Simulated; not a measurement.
# How settings move the results for HgSe

```
CELL_PARAMETERS angstrom
0.00000 3.03600 3.03600
3.03600 0.00000 3.03600
3.03600 3.03600 0.00000
ATOMIC_POSITIONS crystal
Hg 0.00000 0.00000 0.00000
Se 0.75000 0.75000 0.75000
```

Atom numbers follow the list: Hg1, Se2.

Conventional cell: a = 6.072 Å, b = 6.072 Å, c = 6.072 Å, α = 90.00°, β = 90.00°, γ = 90.00°. Hg (atom 1) is surrounded by 4 Se at 2.63 Å. Around Se (atom 2) lie 4 Hg at 2.63 Å.

The cell is COD entry 1538962, as deposited and not checked against the literature; nothing was relaxed.

Spin–orbit coupling is left out, though it moves levels of the heavy atoms by tenths of an eV or more.

Theory: DFT, PBE, PAW with the program's default frozen-core files, scalar-relativistic.

The runs use a Γ-centred 8×8×8 k mesh, Fermi–Dirac smearing of 0.01 eV, cutoff 420 eV, no spin polarisation. One setting is then changed at a time.

```tsv
k mesh	free energy less the base's (meV/atom)	P (GPa)
8×8×8 (base)	0.0	4.91
2×2×2	?	9.37
4×4×4	?	5.29
6×6×6	3.4	4.95
11×11×11	-0.7	4.90
```

Task: Fill in "free energy less the base's (meV/atom)" for the row "2×2×2".

Result: 577.

Task: Fill in "free energy less the base's (meV/atom)" for the row "4×4×4".

Result: 33.6.

Run times: 5 timed runs behind this (inputs of 2 atoms) took 2.4 to 23 s of wall time each (median 2.8 s), on one thread (processor not recorded). The program was a development build.
